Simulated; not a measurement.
**Al2ZnSe4 (database structure): how the settings move a single-point run**

Question: which choices in the input matter for Al2ZnSe4 (database structure)?

Computed with an electronic-structure code (reference: DFT PBE, plane waves, PAW, scalar-relativistic, no spin polarisation, unless a step's input says otherwise).

## (1) The structure to begin with

It takes space group I-4 (No. 82, tetragonal). The conventional cell has a = 5.566 Å, b = 5.566 Å, c = 11.026 Å, α = 90.00°, β = 90.00°, γ = 90.00°. Zn (site symmetry -4) is surrounded by 4 Se at 2.47 Å. Al (site symmetry -4) is surrounded by 4 Se at 2.40 Å. Se (site symmetry 1) has 2 Al at 2.40 Å and 1 Zn at 2.47 Å as nearest neighbours.

Structure file:

```
CELL_PARAMETERS angstrom
0.00000 5.56637 0.00000
5.56637 0.00000 0.00000
2.78318 2.78318 -5.51276
ATOMIC_POSITIONS crystal
Zn 0.00000 0.00000 0.00000
Al 0.75000 0.25000 0.50000
Se 0.38000 0.39000 0.74000
Se 0.61000 0.12000 0.26000
Se 0.88000 0.87000 0.74000
Se 0.13000 0.62000 0.26000
Al 0.50000 0.50000 0.00000
```

## (2) Reference

File input.yaml:

```yaml
crystal:
  lattice:
    - [0.0, 5.566367, 0.0]
    - [5.566367, 0.0, 0.0]
    - [2.783184, 2.783184, -5.512757]
  atoms:
    - { symbol: Zn, position: [0.0, 0.0, 0.0] }
    - { symbol: Al, position: [0.75, 0.25, 0.5] }
    - { symbol: Se, position: [0.38, 0.39, 0.74] }
    - { symbol: Se, position: [0.61, 0.12, 0.26] }
    - { symbol: Se, position: [0.88, 0.87, 0.74] }
    - { symbol: Se, position: [0.13, 0.62, 0.26] }
    - { symbol: Al, position: [0.5, 0.5, 0.0] }
  symmetry: { tolerance: 0.0003 }
kpoints:
  mp_grid: { grid: [4, 4, 4], shift: [0, 0, 0] }
magnetization:
  spin_polarized: false
scf:
  occupations: { method: fermi_dirac }
hamiltonian:
  pseudopotentials: { kind: paw }
  xc: pbe
basis:
  ecutwfc: 420
output:
  forces: true
  stress: true
  eigenvalues: true
```

Command:

```bash
dft run input.yaml --threads 1 --pin off --max-ram 2560MiB --backend cpu --events-out ev --progress --plain --runs-dir out
```

Standard output, shortened:

```text
Warning: RAYON_NUM_THREADS=1 ignored (pool sized by the plan → 1); use --threads N
[...]
Pseudopotentials: kind: paw
Pseudopotential: Zn, paw, valence charge 12, recommended cutoff 420 eV (normal), Zn.paw
Pseudopotential: Al, paw, valence charge 3, recommended cutoff 420 eV (normal), Al.paw
Pseudopotential: Se, paw, valence charge 16, recommended cutoff 420 eV (normal), Se.paw
Functional definition: PBE
[...]
Crystal: 7 atoms, lattice volume = 170.810 Å³
Basis set: ecut = 420 eV, 3363 PW (Γ), exchange–correlation on 80×80×96 points (8 copies of the dense FFT grid, shifted against one another)
Bands: 50, of which v1, the nominal top of the filled ones, is band 41 counted from 1 (40 counted from 0)
Symmetry: 4 space group operations
Space group: I-4 (ITA 82), of the structure as read, at distance tolerance 1.7e-3 Å
k-points: 14 of 64 (time reversal used)
[...]
SCF iter   1: F=—  HF=-26276.158959 eV  |F-HF|=—  |Δ(HF+E_count)|=         —  Δρ=6.73e-4  dr2=6.00e-4  ethr=1.77e-3  ⟨swp⟩=7.4  Hψ=2846  notcnv=0
[...]
SCF iter   7: F=-26276.159668 eV  HF=-26276.159668 eV  |F-HF|=1.98e-8  |Δ(HF+E_count)|=   2.49e-7  Δρ=2.49e-6  dr2=1.44e-8  ethr=1.22e-10  ⟨swp⟩=7.6  Hψ=2982  notcnv=0
[...]
SCF converged after 7 iterations
Free energy (F): -26276.159668 eV
[...]
E sigma→0 (E₀):  -26276.159666 eV
Entropy (-TS):   -0.000004 eV (-0.001 meV/atom)
Fermi energy:    6.756114 eV
[...]
--- Forces (eV/Å), atoms counted from 1 ---
  atom   1  Zn    -0.00000000     0.00000000     0.00000000
  atom   2  Al    -0.00000000     0.00000000     0.00000000
  atom   3  Se     0.11821422    -0.12738194     0.16423837
  atom   4  Se    -0.12738192    -0.11821422    -0.16423838
  atom   5  Se    -0.11821424     0.12738192     0.16423837
  atom   6  Se     0.12738194     0.11821424    -0.16423835
  atom   7  Al    -0.00000000     0.00000000     0.00000000
[...]
--- Stress (GPa, compression-positive) ---
        1.715596      -0.000002       0.000000
        0.000002       1.715596       0.000000
        0.000000       0.000000       1.295903
  P = ⅓ Tr σ = 1.5757 GPa (15.757 kbar)
--- Band table (eV; the first three rows and the last of 14) ---
[...]
```

Wall time 4.5 s (1 thread of Intel Xeon 6975P-C (Granite Rapids), shared host); peak memory 0.48 GiB.

## (3) Variant: dr2_threshold 1.0e-11, eigensolver.kind davidson, ecutrho_ratio 6

input.yaml, as its differences from that of step 2:

```diff
@@ -20,2 +20,4 @@
   occupations: { method: fermi_dirac }
+  convergence: { dr2_threshold: 1.0e-11 }
+  eigensolver: { kind: davidson }
 hamiltonian:
@@ -25,2 +27,3 @@
   ecutwfc: 420
+  ecutrho_ratio: 6
 output:
```

Command:

```bash
dft run input.yaml --threads 1 --pin off --max-ram 2560MiB --backend cpu --events-out ev --progress --plain --runs-dir out
```

Standard output, shortened:

```text
Warning: RAYON_NUM_THREADS=1 ignored (pool sized by the plan → 1); use --threads N
[...]
[... 5 set-up lines as earlier in the session ...]
[...]
Crystal: 7 atoms, lattice volume = 170.810 Å³
Basis set: ecut = 420 eV, 3363 PW (Γ), exchange–correlation on 96×96×120 points (8 copies of the dense FFT grid, shifted against one another)
Bands: 50, of which v1, the nominal top of the filled ones, is band 41 counted from 1 (40 counted from 0)
[... 2 set-up lines as earlier in the session ...]
k-points: 14 of 64 (time reversal used)
[...]
SCF converged after 10 iterations
Free energy (F): -26276.159623 eV
[...]
E sigma→0 (E₀):  -26276.159620 eV
Entropy (-TS):   -0.000004 eV (-0.001 meV/atom)
Fermi energy:    6.756089 eV
[...]
--- Forces (eV/Å), atoms counted from 1 ---
  atom   1  Zn    -0.00000000     0.00000000     0.00000000
  atom   2  Al    -0.00000000     0.00000000     0.00000000
  atom   3  Se     0.11821025    -0.12737290     0.16423757
  atom   4  Se    -0.12737289    -0.11821025    -0.16423758
  atom   5  Se    -0.11821026     0.12737289     0.16423757
  atom   6  Se     0.12737290     0.11821026    -0.16423756
  atom   7  Al    -0.00000000     0.00000000     0.00000000
[...]
--- Stress (GPa, compression-positive) ---
        1.715639      -0.000002       0.000000
        0.000002       1.715639       0.000000
        0.000000       0.000000       1.295924
  P = ⅓ Tr σ = 1.5757 GPa (15.757 kbar)
--- Band table (eV; the first three rows and the last of 14) ---
[...]
```

Wall time 11 s (1 thread of Intel Xeon 6975P-C (Granite Rapids), shared host); peak memory 0.55 GiB.

Changing the convergence setting, solver and numerical grids leaves the energy as it was (0.0 meV/atom). Cost: 10 SCF cycles against 7, 11 s against 4.5 s.

## (4) The same system, input altered

input.yaml, as its differences from that of step 2:

```diff
@@ -15,3 +15,3 @@
 kpoints:
-  mp_grid: { grid: [4, 4, 4], shift: [0, 0, 0] }
+  mp_grid: { grid: [1, 1, 1], shift: [0, 0, 0] }
 magnetization:
@@ -20,2 +20,3 @@
   occupations: { method: fermi_dirac }
+  lower_state_search: "off"
 hamiltonian:
@@ -29 +30,6 @@
   eigenvalues: true
+  write_density: true
+  write_potential: true
+  elf: true
+  volumetric_format: npy
+accuracy: high
```

Command:

```bash
dft run input.yaml --threads 1 --pin off --max-ram 2560MiB --backend cpu --events-out ev --progress --plain --runs-dir out
```

Standard output, shortened:

```text
Warning: RAYON_NUM_THREADS=1 ignored (pool sized by the plan → 1); use --threads N
[...]
[... 5 set-up lines as earlier in the session ...]
[...]
Crystal: 7 atoms, lattice volume = 170.810 Å³
Basis set: ecut = 420 eV, 3363 PW (Γ), exchange–correlation on 90×90×108 points (8 copies of the dense FFT grid, shifted against one another)
Bands: 50, of which v1, the nominal top of the filled ones, is band 41 counted from 1 (40 counted from 0)
[... 2 set-up lines as earlier in the session ...]
k-points: 1
[...]
SCF iter  11: F=-26274.716602 eV  HF=-26274.716602 eV  |F-HF|=1.82e-11  |Δ(HF+E_count)|=  2.11e-10  Δρ=1.16e-7  dr2=2.54e-11  ethr=1.00e-12  ⟨swp⟩=6.0  Hψ=253  notcnv=0
[...]
SCF converged after 11 iterations
Free energy (F): -26274.716602 eV
[...]
E sigma→0 (E₀):  -26274.716542 eV
Entropy (-TS):   -0.000119 eV (-0.017 meV/atom)
Fermi energy:    6.713795 eV
[...]
--- Forces (eV/Å), atoms counted from 1 ---
  atom   1  Zn    -0.00000000     0.00000000     0.00000000
  atom   2  Al     0.00000000    -0.00000000    -0.00000000
  atom   3  Se     0.02486451     0.06353892     0.45263756
  atom   4  Se     0.06353896    -0.02486451    -0.45263755
  atom   5  Se    -0.02486456    -0.06353896     0.45263755
  atom   6  Se    -0.06353892     0.02486456    -0.45263756
  atom   7  Al     0.00000000    -0.00000000    -0.00000000
[...]
--- Stress (GPa, compression-positive) ---
        7.310800      -0.000003       0.000001
        0.000003       7.310800       0.000001
        0.000001       0.000001      -8.960317
  P = ⅓ Tr σ = 1.8871 GPa (18.871 kbar)
--- Band table (eV) ---
[...]
```

It took 1.4 s on 1 thread of Intel Xeon 6975P-C (Granite Rapids), shared host; peak memory 0.43 GiB.

## (5) A look at that input

This run ends as converged. Convergence says nothing about whether the input makes sense.

The suspect setting: kpoints.mp_grid.grid is [1, 1, 1]. Band dispersion is ignored when only one k-point is used.

To undo it: set kpoints.mp_grid.grid to [4, 4, 4].

Changing the k-point mesh, search for lower states and accuracy level moves the energy by +206.2 meV/atom, and the pressure goes from 1.6 to 1.9 GPa, the gap on the mesh goes from 2.26 to 2.22 eV and the largest force goes from 0.24 to 0.46 eV/Å. A gap read on a mesh depends on which points the mesh holds, and a coarse mesh shifts the density too.

## (6) Changed: mp_grid.shift [0.5, 0.5, 0.5], preconditioner kerker, chi_scale 0.1

input.yaml, as its differences from that of step 2:

```diff
@@ -15,3 +15,3 @@
 kpoints:
-  mp_grid: { grid: [4, 4, 4], shift: [0, 0, 0] }
+  mp_grid: { grid: [4, 4, 4], shift: [0.5, 0.5, 0.5] }
 magnetization:
@@ -20,2 +20,4 @@
   occupations: { method: fermi_dirac }
+  mixing: { preconditioner: kerker }
+  initial_density: { chi_scale: 0.1 }
 hamiltonian:
```

Command:

```bash
dft run input.yaml --threads 1 --pin off --max-ram 2560MiB --backend cpu --events-out ev --progress --plain --runs-dir out
```

Standard output, shortened:

```text
Warning: crystal.symmetry: narrowed to the stabiliser of the k-point mesh — unitary ops 4 → 2; excluded 2 operations that carry a point of the 4×4×4 mesh (shift [0.5, 0.5, 0.5]) off the mesh (the run samples exactly the mesh kpoints.mp_grid names, as under crystal.symmetry.detect: false, [...]
Warning: RAYON_NUM_THREADS=1 ignored (pool sized by the plan → 1); use --threads N
[...]
[... 5 set-up lines as earlier in the session ...]
[...]
Crystal: 7 atoms, lattice volume = 170.810 Å³
Basis set: ecut = 420 eV, 3363 PW (Γ), exchange–correlation on 80×80×96 points (8 copies of the dense FFT grid, shifted against one another)
Bands: 50, of which v1, the nominal top of the filled ones, is band 41 counted from 1 (40 counted from 0)
Symmetry: 2 space group operations
[...]
SCF iter   1: F=—  HF=-26276.934645 eV  |F-HF|=—  |Δ(HF+E_count)|=         —  Δρ=4.54e-2  dr2=2.82e0  ethr=3.10e-3  ⟨swp⟩=7.1  Hψ=3994  notcnv=0
[...]
SCF iter  11: F=-26276.161026 eV  HF=-26276.161026 eV  |F-HF|=1.08e-9  |Δ(HF+E_count)|=   1.82e-7  Δρ=3.68e-6  dr2=4.73e-8  ethr=1.22e-10  ⟨swp⟩=10.2  Hψ=4533  notcnv=0
[...]
SCF converged after 11 iterations
Free energy (F): -26276.161026 eV
[...]
E sigma→0 (E₀):  -26276.161025 eV
Entropy (-TS):   -0.000001 eV (-0.000 meV/atom)
Fermi energy:    6.966462 eV
[...]
--- Forces (eV/Å), atoms counted from 1 ---
  atom   1  Zn     0.00000000     0.00000000    -0.00035069
  atom   2  Al     0.00000000     0.00000000    -0.00048431
  atom   3  Se     0.11815694    -0.12810335     0.16508464
  atom   4  Se    -0.12821008    -0.11829587    -0.16444315
  atom   5  Se    -0.11815695     0.12810334     0.16508464
  atom   6  Se     0.12821009     0.11829589    -0.16444313
  atom   7  Al     0.00000000     0.00000000    -0.00045090
[...]
--- Stress (GPa, compression-positive) ---
        1.716962       0.001929       0.000000
        0.001933       1.716962       0.000000
        0.000000       0.000000       1.297050
  P = ⅓ Tr σ = 1.5770 GPa (15.770 kbar)
--- Band table (eV; the first three rows and the last of 20) ---
[...]
```

It took 9.6 s on 1 thread of Intel Xeon 6975P-C (Granite Rapids), shared host; peak memory 0.48 GiB.

Changing the k-point mesh, mixing and start moves the energy by -0.2 meV/atom, and the gap on the mesh goes from 2.26 to 2.83 eV. The energy is not variational in the mesh, so the sign tells nothing. A gap read on a mesh depends on which points the mesh holds, and a coarse mesh shifts the density too. Cost: 11 SCF cycles against 7, 9.6 s against 4.5 s.

## (7) Changed: mp_grid.shift [0.5, 0.5, 0.5], chi_scale 0.0, ecutrho_ratio 6

input.yaml, as its differences from that of step 2:

```diff
@@ -15,3 +15,3 @@
 kpoints:
-  mp_grid: { grid: [4, 4, 4], shift: [0, 0, 0] }
+  mp_grid: { grid: [4, 4, 4], shift: [0.5, 0.5, 0.5] }
 magnetization:
@@ -20,2 +20,3 @@
   occupations: { method: fermi_dirac }
+  initial_density: { chi_scale: 0.0 }
 hamiltonian:
@@ -25,2 +26,3 @@
   ecutwfc: 420
+  ecutrho_ratio: 6
 output:
```

Command:

```bash
dft run input.yaml --threads 1 --pin off --max-ram 2560MiB --backend cpu --events-out ev --progress --plain --runs-dir out
```

Standard output, shortened:

```text
Warning: crystal.symmetry: narrowed to the stabiliser of the k-point mesh — unitary ops 4 → 2; excluded 2 operations that carry a point of the 4×4×4 mesh (shift [0.5, 0.5, 0.5]) off the mesh (the run samples exactly the mesh kpoints.mp_grid names, as under crystal.symmetry.detect: false, [...]
Warning: RAYON_NUM_THREADS=1 ignored (pool sized by the plan → 1); use --threads N
[...]
[... 5 set-up lines as earlier in the session ...]
[...]
Crystal: 7 atoms, lattice volume = 170.810 Å³
Basis set: ecut = 420 eV, 3363 PW (Γ), exchange–correlation on 96×96×120 points (8 copies of the dense FFT grid, shifted against one another)
Bands: 50, of which v1, the nominal top of the filled ones, is band 41 counted from 1 (40 counted from 0)
[... 1 set-up line as earlier in the session ...]
[...]
SCF iter   1: F=—  HF=-26277.059741 eV  |F-HF|=—  |Δ(HF+E_count)|=         —  Δρ=3.58e-2  dr2=3.33e0  ethr=3.10e-3  ⟨swp⟩=7.5  Hψ=4070  notcnv=0
[...]
SCF iter  10: F=-26276.160980 eV  HF=-26276.160980 eV  |F-HF|=6.57e-9  |Δ(HF+E_count)|=   2.04e-7  Δρ=1.46e-6  dr2=5.08e-9  ethr=1.22e-10  ⟨swp⟩=5.0  Hψ=3900  notcnv=0
[...]
SCF converged after 10 iterations
Free energy (F): -26276.160980 eV
[...]
E sigma→0 (E₀):  -26276.160979 eV
Entropy (-TS):   -0.000001 eV (-0.000 meV/atom)
Fermi energy:    6.966432 eV
[...]
--- Forces (eV/Å), atoms counted from 1 ---
  atom   1  Zn     0.00000000     0.00000000    -0.00035795
  atom   2  Al     0.00000000     0.00000000    -0.00048571
  atom   3  Se     0.11816135    -0.12807680     0.16508491
  atom   4  Se    -0.12819784    -0.11830906    -0.16443991
  atom   5  Se    -0.11816136     0.12807679     0.16508491
  atom   6  Se     0.12819786     0.11830907    -0.16443989
  atom   7  Al     0.00000000     0.00000000    -0.00044673
[...]
--- Stress (GPa, compression-positive) ---
        1.716961       0.001933       0.000000
        0.001938       1.716955       0.000000
        0.000000       0.000000       1.296983
  P = ⅓ Tr σ = 1.5770 GPa (15.770 kbar)
--- Band table (eV; the first three rows and the last of 20) ---
[...]
```

Wall time 10 s (1 thread of Intel Xeon 6975P-C (Granite Rapids), shared host); peak memory 0.54 GiB.

Changing the k-point mesh, start and numerical grids moves the energy by -0.2 meV/atom, and the gap on the mesh goes from 2.26 to 2.83 eV. A gap read on a mesh depends on which points the mesh holds, and a coarse mesh shifts the density too. Cost: 10 SCF cycles against 7, 10 s against 4.5 s.

## (8) Side by side

| run | ending | energy change | pressure (GPa) | gap (eV) | force (eV/Å) | cycles | time |
| --- | --- | --- | --- | --- | --- | --- | --- |
| reference | converged | 0 | 1.6 | 2.26 | 0.24 | 7 | 4.5 s |
| 1: dr2_threshold 1.0e-11, eigensolver.kind davidson, ecutrho_ratio 6 | converged | 0.0 meV/atom | 1.6 | 2.26 | 0.24 | 10 | 11 s |
| 2: mp_grid.grid [1, 1, 1], lower_state_search off, accuracy high | converged | +206.2 meV/atom | 1.9 | 2.22 | 0.46 | 11 | 1.4 s |
| 3: mp_grid.shift [0.5, 0.5, 0.5], preconditioner kerker, chi_scale 0.1 | converged | -0.2 meV/atom | 1.6 | 2.83 | 0.24 | 11 | 9.6 s |
| 4: mp_grid.shift [0.5, 0.5, 0.5], chi_scale 0.0, ecutrho_ratio 6 | converged | -0.2 meV/atom | 1.6 | 2.83 | 0.24 | 10 | 10 s |

Times don't compare one to one where runs were asked for different outputs or read a saved state (see the inputs); cycles may leave out searches for a lower state.

Residual by cycle in the longest SCF loop of each run; runs are numbered as in the table. The quantity is the density residual dr2, in eV.

| cycle | reference | run 1 | run 2 | run 3 | run 4 |
| --- | --- | --- | --- | --- | --- |
| 1 | 6.0e-4 | 5.7e-4 | 0.0642 | 2.82 | 3.33 |
| 2 | 1.9e-4 | 1.6e-4 | 0.0158 | 0.775 | 0.749 |
| 3 | 3.8e-5 | 4.0e-5 | 0.00229 | 0.357 | 0.218 |
| 4 | 4.7e-6 | 4.0e-6 | 6.3e-4 | 0.0389 | 0.0181 |
| 5 | 2.4e-6 | 6.8e-7 | 1.1e-4 | 0.00638 | 0.00239 |
| 6 | 3.4e-7 | 5.6e-8 | 1.4e-5 | 0.00186 | 2.9e-4 |
| 7 | 1.4e-8 | 8.3e-9 | 9.5e-7 | 4.0e-4 | 2.4e-5 |
| 8 | - | 7.2e-10 | 3.9e-8 | 3.5e-5 | 6.2e-7 |
| 9 | - | 3.6e-11 | 3.8e-9 | 4.7e-6 | 1.1e-7 |
| 10 | - | 3.7e-12 | 2.2e-10 | 3.5e-7 | 5.1e-9 |
| 11 | - | - | 2.5e-11 | 4.7e-8 | - |

Of the converged runs whose energies compare with the reference's, «mp_grid.grid [1, 1, 1], lower_state_search off, accuracy high» moves the energy most (+206.2 meV/atom) and «dr2_threshold 1.0e-11, eigensolver.kind davidson, ecutrho_ratio 6» least (0.0 meV/atom).
